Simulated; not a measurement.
Computed properties of Ti$_{2}$O

```
Ti O
1.0
     2.91940    0.00000    0.00000
    -1.45970    2.52827    0.00000
     0.00000    0.00000    4.71300
Ti O
2 1
Direct
  0.66667 0.33333 0.27874
  0.33333 0.66667 0.72126
  0.00000 0.00000 0.00000
```

Atom numbers follow the list: Ti1, Ti2, O3.

The cell comes from COD entry 1532773, which wasn't checked; take it as a given geometry.

All numbers are computed: DFT, PBEsol, all-electron LAPW, scalar-relativistic; DFT, PBEsol, PAW with the program's default frozen-core files, scalar-relativistic.

For LAPW: a Γ-centred 13×13×7 k mesh, Fermi–Dirac smearing of 0.05 eV, basis error target 1 meV/atom, no spin polarisation. PAW takes a cutoff of 420 eV at this cell (files made with PBE, cores remade for this functional). The runs share mesh, smearing and spin set-up. Values come from LAPW unless marked.

* Bader charges (from the PAW run): Ti1 +0.69, O3 -1.39 e
* Volume per atom: 11.60 Å³

(1) Predict this quantity. Stress xx, yy, zz (compression positive).

(2) Band gap: what does the calculation give?

(3) Predict this quantity. Pressure at this cell.

(4) Give the computed value. Löwdin charges (with 0.23 e of the cell spilling out of the atomic basis, so their sizes and signs hang on that basis).

(5) Predict this quantity. Density of states at the Fermi level (0.2 eV bin).

(6) Give the computed value. Largest force.

Results:

(1) 2.83, 2.83, 7.68 GPa.

(2) none: bands cross the Fermi level, a metal.

(3) 4.44 GPa.

(4) Ti1 0.47, O3 -0.71 e.

(5) 0.81 states/eV per cell.

(6) 0.02559 Ha/bohr on Ti1.

Of two timed runs behind this (inputs of 3 atoms), the shorter took 34 s of wall time and the longer 59 s, on one thread of Arm Neoverse V2. Launch command: `dft run input.yaml --threads 1 --pin off --max-ram 4096MiB --backend cpu --events-out ev --progress --plain --runs-dir out`. The hosts were shared, so the times are rough. The program was a development build.
